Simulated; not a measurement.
**Li3Sb (Fm-3m): a single-point run**

The task is a single-point run on Li3Sb (Fm-3m). The structure is shown as the input types it.

Method: DFT PBE, scalar-relativistic, plane waves, PAW.

## (1) The starting structure

It takes space group Fm-3m (No. 225, cubic). The conventional cell has a = 6.550 Å, b = 6.550 Å, c = 6.550 Å, α = 90.00°, β = 90.00°, γ = 90.00°. Li (site symmetry m-3m) is surrounded by 8 Li at 2.84 Å. Li (site symmetry -43m) has 4 Li at 2.84 Å and 4 Sb at 2.84 Å in its first shell of neighbours. Sb (site symmetry m-3m) has 8 Li at 2.84 Å in its first shell of neighbours.

Coordinates:

```
CELL_PARAMETERS angstrom
0.00000 3.27505 3.27505
3.27505 0.00000 3.27505
3.27505 3.27505 0.00000
ATOMIC_POSITIONS crystal
Li 0.50000 0.50000 0.50000
Li 0.25000 0.25000 0.25000
Li 0.75000 0.75000 0.75000
Sb 0.00000 0.00000 0.00000
```

## (2) Input and run

Input file input.yaml:

```yaml
crystal:
  lattice:
    - [0.0, 3.2750490366, 3.2750490366]
    - [3.2750490366, 0.0, 3.2750490366]
    - [3.2750490366, 3.2750490366, 0.0]
  atoms:
    - { symbol: Li, position: [0.5, 0.5, 0.5] }
    - { symbol: Li, position: [0.25, 0.25, 0.25] }
    - { symbol: Li, position: [0.75, 0.75, 0.75] }
    - { symbol: Sb, position: [0.0, 0.0, 0.0] }
basis:
  ecutwfc: 420
  ecutrho_ratio: 4
kpoints:
  mp_grid: { grid: [10, 10, 10] }
hamiltonian:
  xc: pbe
scf:
  occupations: { method: gaussian, width: 0.05 }
  mixing: { algorithm: anderson, beta: 0.001, ndim: 1 }
  max_iter: 50
output:
  forces: true
  stress: true
```

The run is started by

```bash
> dft run input.yaml --threads 2 --pin off --max-ram 2662MiB --backend cpu --events-out ev --progress --plain --runs-dir out
```

**Question.** How will this run end, and is anything wrong with its input?

The run converged and reported no error. That alone doesn't make the input a sound one.

Look at the input: scf.mixing.algorithm is anderson; scf.mixing.beta is 0.001; scf.mixing.ndim is 1. What could go wrong: mixing too weak. The residual crept for many cycles and then fell at once, which so weak a step can't do by itself: the program changed its mixing. Several mixing settings were changed at once, so this run can't tell how much each is to blame.

To check: delete scf.mixing.algorithm, scf.mixing.beta and scf.mixing.ndim (the default then holds).
